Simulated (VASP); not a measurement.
## TiO: density of states with LDA

The system is TiO.

```
Ti O
1.0
     3.03100    0.00000    0.00000
    -1.51550    2.62492    0.00000
     0.00000    0.00000    3.23770
Ti O
1 1
Direct
  0.63774 0.28889 0.06800
  0.02892 0.04445 0.43200
```

The cell isn't the ideal one: all Ti atoms moved 0.5 Å in one direction.

```yaml
Program: VASP 6.6.1
Task: density of states
Functional: LDA
Potentials_or_basis: VASP PAW LDA potentials, release 64 (Ti_sv, O)
Cutoff: 520 eV
k_mesh: 10 × 10 × 8
Occupations: gaussian, width 0.02 eV
Spin: no spin polarisation
k_mesh_for_the_DOS: 15 × 15 × 12
Occupations_for_the_DOS: tetrahedron
Further_INCAR_settings: ALGO = Normal; EDIFF = 1e-07; NBANDS = 16
```

- Valence electrons inside the program's atomic spheres: Ti 10.18; O 4.92

Levels at points of the mesh, in eV from the Fermi level:
| k point | band 7 | band 8 | band 9 | band 10 | band 11 | band 12 |
| --- | --- | --- | --- | --- | --- | --- |
| (0.00, 0.00, 0.00) | -4.89 | -4.63 | -1.37 | 0.42 | 0.64 | 1.41 |
| (0.00, 0.00, 0.50) | -5.08 | -4.23 | 0.20 | 0.34 | 0.83 | 1.42 |

States per cell in windows of 0.5 eV (zero at the Fermi level; states under -8 eV left out):
```tsv
from (eV)	total	Ti1_d	O2_p	Ti1_p	Ti1_s	O2_s	O2_d
-8.0	0.00	0.00	0.00	0.00	0.00	0.00	0.00
-7.5	0.11	0.01	0.05	0.00	0.01	0.00	0.00
-7.0	1.16	0.11	0.54	0.03	0.05	0.00	0.00
-6.5	0.87	0.09	0.43	0.02	0.02	0.00	0.00
-6.0	1.16	0.11	0.64	0.04	0.02	0.00	0.00
-5.5	1.64	0.18	0.97	0.03	0.02	0.00	0.00
-5.0	1.14	0.13	0.70	0.02	0.01	0.00	0.00
-4.5	0.07	0.01	0.04	0.00	0.00	0.00	0.00
-4.0	0.00	0.00	0.00	0.00	0.00	0.00	0.00
-3.5	0.00	0.00	0.00	0.00	0.00	0.00	0.00
-3.0	0.00	0.00	0.00	0.00	0.00	0.00	0.00
-2.5	0.00	0.00	0.00	0.00	0.00	0.00	0.00
-2.0	0.00	0.00	0.00	0.00	0.00	0.00	0.00
-1.5	0.12	0.07	0.01	0.00	0.00	0.00	0.00
-1.0	1.39	0.88	0.06	0.03	0.02	0.00	0.00
-0.5	0.60	0.38	0.02	0.02	0.01	0.00	0.00
0.0	1.06	0.77	0.05	0.02	0.01	0.01	0.00
0.5	1.59	1.17	0.11	0.02	0.02	0.02	0.00
1.0	1.44	1.12	0.09	0.01	0.01	0.01	0.00
1.5	1.67	1.35	0.10	0.01	0.01	0.01	0.00
2.0	1.25	0.96	0.13	0.01	0.01	0.01	0.00
2.5	1.17	0.90	0.14	0.01	0.01	0.01	0.00
3.0	0.31	0.20	0.05	0.01	0.01	0.01	0.00
3.5	0.14	0.05	0.02	0.01	0.01	0.01	0.00
4.0	0.17	0.05	0.03	0.01	0.02	0.01	0.00
4.5	0.20	0.06	0.04	0.01	0.02	0.01	0.00
5.0	0.30	0.08	0.05	0.03	0.03	0.01	0.00
5.5	0.32	0.08	0.05	0.03	0.03	0.01	0.00
6.0	0.30	0.08	0.04	0.03	0.04	0.01	0.00
6.5	0.22	0.05	0.02	0.02	0.03	0.00	0.00
7.0	0.11	0.02	0.01	0.01	0.01	0.00	0.00
7.5	0.24	0.04	0.03	0.03	0.03	0.01	0.00
```

Wall time 2.3 min on 1 thread of Intel(R) Xeon(R) 6975P-C (Granite Rapids), with other jobs on the host, peak memory 0.61 GiB.

Caveat: semilocal functionals often make such compounds metallic where correlation or magnetic order opens a gap, which also shifts bond lengths.
